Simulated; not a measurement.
# Response of GaAs to small distortions

```
Ga As
1.0
     0.00000    2.82685    2.82685
     2.82685    0.00000    2.82685
     2.82685    2.82685    0.00000
Ga As
1 1
Direct
  0.00000 0.00000 0.00000
  0.75000 0.75000 0.75000
```

Atom numbers follow the list: Ga1, As2.

The cell is COD entry 9008845, as deposited and not checked against the literature; nothing was relaxed.

The calculation used DFT, LDA, all-electron LAPW, scalar-relativistic.

Numerical set-up: a Γ-centred 11×11×11 k mesh, Fermi–Dirac smearing of 0.05 eV, basis error target 0.5 meV/atom, no spin polarisation.

The unchanged cell is at -1.85 GPa.

Semilocal functionals give too small gaps.

x, y and z are the Cartesian axes of the cell as listed; fractional coordinates follow a strain, and an engineering shear is twice the off-diagonal strain component.

Question: With this change (equal xy, yz and zx engineering shear strains of -3 %), what becomes of the energy and stress and forces?

Answer: Energy change +15 meV/atom; stress change (xx, yy, zz, yz, xz, xy) 0.31, 0.31, 0.31, 2.36, 2.36, 2.36 GPa, compression positive; change of the force on As2 (-0.242, -0.242, -0.242) eV/Å.

Question: With this change (equal xy, yz and zx engineering shear strains of -1 %), what becomes of the energy and stress and forces?

Answer: Energy change +2 meV/atom; stress change (xx, yy, zz, yz, xz, xy) 0.03, 0.03, 0.03, 0.75, 0.75, 0.75 GPa, compression positive; change of the force on As2 (-0.071, -0.071, -0.071) eV/Å.

Question: With this change (equal xy, yz and zx engineering shear strains of +2 %), what becomes of the energy and stress and forces?

Answer: Energy change +6 meV/atom; stress change (xx, yy, zz, yz, xz, xy) 0.13, 0.13, 0.13, -1.40, -1.40, -1.40 GPa, compression positive; change of the force on As2 (0.115, 0.115, 0.115) eV/Å.

With equal xy, yz and zx engineering shear strains of -2 %: energy change +6 meV/atom; stress change (xx, yy, zz, yz, xz, xy) 0.13, 0.13, 0.13, 1.54, 1.54, 1.54 GPa, compression positive; change of the force on As2 (-0.151, -0.151, -0.151) eV/Å.

Question: With this change (equal xy, yz and zx engineering shear strains of +1 %), what becomes of the energy and stress and forces?

Answer: Energy change +1 meV/atom; stress change (xx, yy, zz, yz, xz, xy) 0.03, 0.03, 0.03, -0.71, -0.71, -0.71 GPa, compression positive; change of the force on As2 (0.061, 0.061, 0.061) eV/Å.

Question: With this change (equal xy, yz and zx engineering shear strains of +3 %), what becomes of the energy and stress and forces?

Answer: Energy change +13 meV/atom; stress change (xx, yy, zz, yz, xz, xy) 0.28, 0.28, 0.28, -2.05, -2.05, -2.05 GPa, compression positive; change of the force on As2 (0.160, 0.160, 0.160) eV/Å.

Timing: 7 timed runs behind this (inputs of 2 atoms) took 40 to 47 s of wall time each (median 44 s), on one thread of Arm Neoverse V2 or Intel Xeon 6975P-C (Granite Rapids). Launch command: `dft run input.yaml --threads 1 --pin off --max-ram 3072MiB --backend cpu --events-out ev --progress --plain --runs-dir out`. The hosts were shared with other jobs. The program was a development build.
